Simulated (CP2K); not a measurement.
TiSeS:

```
Se Ti S
1.0
     3.48827    0.00000    0.00000
    -1.74413    3.02093    0.00000
     0.00000    0.00000    6.18189
Se Ti S
1 1 1
Direct
  0.66667 0.33333 0.24321
  0.33333 0.66667 0.98598
  0.00000 0.00000 0.77081
```

The cell comes from a database or a generator and needn't be the stable form of this composition.

```yaml
Program: CP2K 2026.2
Task: single point
Functional: PBEsol
Potentials_or_basis: POTENTIAL_UZH Se GTH-PBE-q6, Ti GTH-PBE-q12, S GTH-PBE-q6; TZVP-MOLOPT-PBE-GTH basis
Density_cutoff: 6123 eV
k_mesh: 9 × 9 × 5
Occupations: fermi-dirac, width 0.05 eV
Spin: no spin polarisation
```

On this cell: pressure -1.8 GPa; largest force 0.232 eV/Å; band gap on the k mesh none (metal or under the smearing width).

The same run follows on a disturbed copy (atoms moved at random, drawn with an rms of 0.05 Å):

```
Se Ti S
1.0
     3.48827    0.00000    0.00000
    -1.74413    3.02093    0.00000
     0.00000    0.00000    6.18189
Se Ti S
1 1 1
Cartesian
  1.7661 0.9718 1.5081
  -0.0115 1.9844 6.1415
  0.0058 0.0735 4.7668
```

What does the disturbed cell give?

The energy (extrapolated to zero smearing) moves by +15.9 meV/atom; pressure -1.6 GPa; largest force 0.737 eV/Å; band gap on the k mesh none (metal or under the smearing width).

Forces in eV/Å, atoms in the order of the input:
```
Se  -0.090  0.245  0.519
Ti   0.077  0.230 -0.696
S    0.013 -0.474  0.175
```

Stress tensor (GPa, compression positive):
```
-3.12  0.13 -0.38
 0.13 -1.85  2.49
-0.38  2.49  0.27
```

Caveats: the potentials were made for another functional, which shifts forces and pressure; the basis of atomic orbitals isn't converged, which shifts pressures, moduli and gaps; this functional lacks dispersion, which binds the layers, so the pressure and a relaxed spacing across them are unreliable (some runs).

Run times: of two timed runs behind this (PBEsol single point; inputs of 3 atoms), the shorter took 41 s of wall time and the longer 70 s, on one thread of Arm Neoverse V1. Launch command: `OMP_NUM_THREADS=1 cp2k.psmp -i tises_scf.inp -o tises_scf.out`. The hosts were shared with other jobs.
